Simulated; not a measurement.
**Mn3ZnC (Pm-3m): Heisenberg exchange couplings in Python**

Aim: the Heisenberg exchange couplings, for Mn3ZnC (Pm-3m), run from a script.

Program: the Python package of the program. Level of theory: DFT PBEsol, plane waves, PAW. These are calculated values, not measurements.

### 1 The structure

Symmetry: Pm-3m, No. 221, cubic system. Conventional cell: a = 3.876 Å, b = 3.876 Å, c = 3.876 Å, α = 90.00°, β = 90.00°, γ = 90.00°. Mn (site symmetry 4/mmm) has 2 C at 1.94 Å in its first shell of neighbours. Around Zn (site symmetry m-3m) lie 12 Mn at 2.74 Å. C (site symmetry m-3m) is surrounded by 6 Mn at 1.94 Å.

No structure file is read: the coordinates are typed or built in the script.

### 2 The code

The input, jij_mn3znc.py:

```python
"""Pair couplings between the moments of Mn3ZnC."""

import dft as az
import numpy as np

xtal = (
    az.Lattice.of([3.875537, 0.0, 0.0], [0.0, 3.875537, 0.0], [0.0, 0.0, 3.875537])
    .atom("Mn", [0.0, 0.5, 0.5])
    .atom("Mn", [0.5, 0.5, 0.0])
    .atom("Mn", [0.5, 0.0, 0.5])
    .atom("Zn", [0.0, 0.0, 0.0])
    .atom("C", [0.5, 0.5, 0.5])
    .moments(Mn=4)
)

calc = (
    xtal.calculation()
    .spin(az.SpinTreatment.COLLINEAR)
    .kpoints(7, shift=0.5)
    .occupations("Fermi-Dirac", width=0.05)
    .scf(max_iterations=60, self_checks="low")
    .accuracy("low")
    .basis(24 * az.Ha, density_ratio=6)
    .functional("pbesol")
    .eigenstates(nscf_kmesh=(6, 6, 6))
    .exchange_couplings(magnetic=["Mn"])
)
couplings = calc.run().exchange_couplings().to_plain()
for atom in couplings["atoms"]:
    print(atom["site"]["symbol"], atom["role"], "moment", round(atom["moment_mub"], 3), "muB")
shells = {}
for pair in couplings["pairs"]:
    key = (pair["site"], pair["partner"], round(float(np.linalg.norm(pair["displacement_ang"])), 2))
    shells.setdefault(key, []).append(1000 * pair["coupling_ev"])
print("site partner distance (A)  count  mean J (meV)")
for (i, j, d), values in sorted(shells.items(), key=lambda item: item[0][2])[:10]:
    print(f"{i:4d} {j:7d} {d:12.2f} {len(values):6d} {np.mean(values):13.3f}")
print("mean-field order:", couplings["mean_field_order"])
```

### 3 The input behind the calls

The engine receives this input:

```yaml
crystal:
  lattice:
    - [3.875537, 0.0, 0.0]
    - [0.0, 3.875537, 0.0]
    - [0.0, 0.0, 3.875537]
  atoms:
    - { symbol: Mn, position: [0.0, 0.5, 0.5] }
    - { symbol: Mn, position: [0.5, 0.5, 0.0] }
    - { symbol: Mn, position: [0.5, 0.0, 0.5] }
    - { symbol: Zn, position: [0.0, 0.0, 0.0] }
    - { symbol: C, position: [0.5, 0.5, 0.5] }
accuracy: low
basis:
  ecutwfc: 653.073269903712
  ecutrho_ratio: 6
kpoints:
  mp_grid:
    grid: [7, 7, 7]
    shift: [0.5, 0.5, 0.5]
hamiltonian:
  xc: pbesol
magnetization:
  spin_polarized: true
  per_species:
    Mn: 4.0
scf:
  max_iter: 60
  self_checks: low
  occupations:
    method: fermi_dirac
    width: 0.05
output:
  eigenstates:
    nscf_kmesh:
      grid: [6, 6, 6]
    exchange_couplings:
      magnetic:
        - { species: Mn }
```

### 4 The run

Launch:

```bash
$ python jij_mn3znc.py
```

What it wrote:

```text
Mn magnetic moment 2.305 muB
Mn magnetic moment 2.305 muB
Mn magnetic moment 2.305 muB
Zn relaxed moment -0.006 muB
C relaxed moment -0.003 muB
site partner distance (A)  count  mean J (meV)
   0       1         2.74      4        -4.493
   0       2         2.74      4        -4.493
   1       0         2.74      4        -4.493
   1       2         2.74      4        -4.493
   2       0         2.74      4        -4.493
   2       1         2.74      4        -4.493
   0       0         3.88      6       -11.643
   1       1         3.88      6       -11.643
   2       2         3.88      6       -11.643
   0       1         4.75      8         6.037
mean-field order: {'temperature_k': 793.0774937254213, 'q_frac': [-0.5, -0.5, -0.5]}
```

Wall time 1.8 min (1 thread of Intel Xeon 6975P-C (Granite Rapids), shared host); peak memory 1.2 GiB.

### 5 The run's own record

From the engine's report, whether the script printed it or not:

```
             item         value
SCF cycles in all            13
  k-points solved            20
      plane waves          2205
            bands            44
valence electrons            61
 free energy (eV)  -15133.95970
 Fermi level (eV)        15.052
```

### 6 Summary of results

```
              quantity                                value
           free energy  -15133.9597 eV (-3026.7919 eV/atom)
       gap on the mesh                                 none
moment, net / absolute              6.94 / 7.67 μB per cell
```

Filled and empty levels meet on the mesh: no gap at this level. Caveats:
- For a metal this k-point mesh is coarse: on a finer one energies can move by several to tens of meV an atom and pressures by half a GPa or more, differences at one mesh by less.
- This cell is a computed structure, which may not be the phase found in nature.
- Couplings oscillate with the k-mesh and hold for small turns from this magnetic state; mean-field temperatures overestimate ordering, and where the couplings favour a wavevector other than zero the state started from isn't the stable order.
